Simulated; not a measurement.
LaGaO3 (Pm-3m) from a database of computed structures, relaxed with r2SCAN in a PAW code. Space group Pm-3m (No. 221), cubic; a = 3.878 Å in the conventional setting, 11.67 Å³ an atom. La is surrounded by 12 O at 2.74 Å; Ga is surrounded by 6 O at 1.94 Å; O is surrounded by 2 Ga at 1.94 Å and 4 La at 2.74 Å.

The axes x, y and z are those of this cell:
```
CELL_PARAMETERS angstrom
3.87815 0.00000 0.00000
0.00000 3.87815 0.00000
0.00000 0.00000 3.87815
ATOMIC_POSITIONS crystal
La 0.50000 0.50000 0.50000
Ga 0.00000 0.00000 0.00000
O 0.00000 0.50000 0.00000
O 0.00000 0.00000 0.50000
O 0.50000 0.00000 0.00000
```

Unstrained: PBE gives an indirect gap of 3.424 eV, from R to Γ; the least direct gap is 3.656 eV at Γ. With r2SCAN the valence top lies at R and the conduction bottom at Γ, 3.893 eV higher; the smallest vertical gap, at Γ, is 4.129 eV. With HSE06 the valence top lies at R and the conduction bottom at Γ, 4.728 eV higher; the smallest vertical gap, at Γ, is 4.993 eV. Meshes: PBE 6×6×6, r2SCAN 6×6×6, HSE06 4×4×4. Strains are changes of length per length. After each strain the atoms were relaxed again with r2SCAN within the symmetry that the strain leaves, so tilts or polar shifts that break it weren't tested; points keep the names that they have in the unstrained zone. Spin-unpolarised throughout; all numbers are computed.

Question: One strain changed the r2SCAN stress by xx -7.45, yy -7.45, zz -0.05 GPa (compression positive) and the gap by -0.370 eV (PBE), -0.386 eV (r2SCAN), -0.392 eV (HSE06). Which kind of strain was it, and roughly how large?

Answer: Epitaxial +2.22 % in the xy plane, free normal strain -1.57 %. The pattern of the stress gives the kind; the size needs the stiffness, so it is an estimate.

Question: Apply uniaxial -2.16 % along z, other directions held. How far does the gap move, against the unstrained cell?

Answer: PBE: the gap goes from 3.424 to 3.236 eV (-0.188 eV). r2SCAN: the gap goes from 3.893 to 3.705 eV (-0.188 eV). HSE06: the gap goes from 4.728 to 4.575 eV (-0.153 eV). The r2SCAN energy rises by 6.2 meV an atom.

Question: One strain changed the r2SCAN stress by xx -13.38, yy -5.45, zz -5.45 GPa (compression positive) and the gap by -0.583 eV (PBE), -0.610 eV (r2SCAN), -0.613 eV (HSE06). Which kind of strain was it, and roughly how large?

Answer: Uniaxial +4.86 % along x, other directions held. The pattern of the stress gives the kind; the size needs the stiffness, so it is an estimate.

The runs are scalar-relativistic, without spin-orbit coupling.

The meshes of the hybrids are coarse, so their gaps aren't converged to the digits shown.

Wall times with 5 atoms in the input: PBE single point (4 runs), 1.3 to 1.7 s each; r2SCAN single point (4 runs), 3 to 4.1 s each; HSE06 single point (4 runs), 31 to 41 s each. They ran on 4 threads of Arm Neoverse V1. Launch command: `dft run input.yaml --threads 4 --pin off --max-ram 4608MiB --backend cpu --events-out ev --progress --plain --runs-dir out`. This isn't a like-for-like benchmark. The hosts were shared with other jobs. The program was a development build.
